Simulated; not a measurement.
Runs of the program on SnSb (Stistaite). It takes space group R-3m (No. 166, trigonal). Conventional cell: a = 4.307 Å, b = 4.307 Å, c = 10.721 Å, α = 90.00°, β = 90.00°, γ = 120.00°. Sb (site symmetry -3m) is surrounded by 6 Sn at 3.06 Å. Sn (site symmetry -3m) has 6 Sb at 3.06 Å as nearest neighbours.

```csv
task,level,potentials or basis,spin,cell,k mesh,cutoff (eV),smearing,basis error allowed,gap on the mesh (eV),pressure (GPa),relaxed volume (Å³/atom)
phonons,LDA,"all-electron LAPW, scalar-relativistic",off,as given,6 × 6 × 6,220,fermi-dirac 0.05 eV,0.001 eV/atom,none,-,-
single point,PBE,"all-electron LAPW, scalar-relativistic",off,as given,5 × 5 × 5,187,fermi-dirac 0.03 eV,0.002 eV/atom,none,1.5,-
single point,PBE,"all-electron LAPW, scalar-relativistic",off,as given,8 × 8 × 8,203,gaussian 0.022 eV,0.001 eV/atom,-,1.7,-
band structure,LDA,"all-electron LAPW, scalar-relativistic",off,volume scaled by 0.92,8 × 8 × 8,218,fermi-dirac 0.1 eV,0.001 eV/atom,-,(a),-
relaxation of cell and atoms,LDA,"all-electron LAPW, scalar-relativistic",off,relaxed,8 × 8 × 8,-,fermi-dirac 0.05 eV,0.001 eV/atom,-,0.0,27.53
single point,PBE,"all-electron LAPW, scalar-relativistic",off,as given,8 × 8 × 8,203,gaussian 0.018 eV,0.001 eV/atom,-,1.7,-
single point,PBE,"all-electron LAPW, scalar-relativistic",off,as given,8 × 8 × 8,203,gaussian 0.028 eV,0.001 eV/atom,-,1.7,-
single point,PBE,"all-electron LAPW, scalar-relativistic",off,as given,8 × 8 × 8,203,gaussian 0.015 eV,0.001 eV/atom,-,1.7,-
single point,PBE,"all-electron LAPW, scalar-relativistic",off,as given,8 × 8 × 8,203,gaussian 0.019 eV,0.001 eV/atom,-,1.7,-
single point,RPBE,"all-electron LAPW, scalar-relativistic",off,as given,8 × 8 × 8,203,gaussian 0.05 eV,0.001 eV/atom,none,3.2,-
relaxation of cell and atoms,PBEsol+D4,"all-electron LAPW, scalar-relativistic",off,relaxed,8 × 8 × 8,-,fermi-dirac 0.05 eV,0.001 eV/atom,-,0.0,27.50
band structure,LDA,"all-electron LAPW, relativistic spinors","SOC, no magnetisation",as given,6 × 6 × 6,203,fermi-dirac 0.05 eV,0.001 eV/atom,-,(b),-
```

Problem. Estimate the missing entries.

Solution. (a) 2.9; (b) -2.3.

Caveats: the k mesh is thin for a metal, which can move the energy by tens of meV per atom (some runs); a metal's response needs a denser mesh (some runs); spin-orbit coupling is left out, which moves the levels of the heavy elements (some runs).

A k mesh can miss the band edges, and rows without SOC leave out spin-orbit coupling on Sb, Sn.

A gap of «none» marks a metal or a gap under the smearing width.

Wall-clock times: RPBE single point (2 atoms), 13 s; PBE single point (6 runs, 2 atoms), 5.2 to 22 s each; LDA band structure (2 atoms), 20 s; LDA cell relaxation (2 atoms), 38 s; PBEsol+D4 cell relaxation (2 atoms), 56 s; LDA phonon run, 61 s; LDA band structure with spin-orbit coupling (2 atoms), 89 s. They ran on one thread of various Arm Neoverse and Intel Xeon processors. Launch command: `dft run input.yaml --threads 1 --pin off --max-ram 3072MiB --backend cpu --events-out ev --progress --plain --runs-dir out`. This isn't a like-for-like benchmark. The hosts were shared, so the times are rough. The program was a development build.
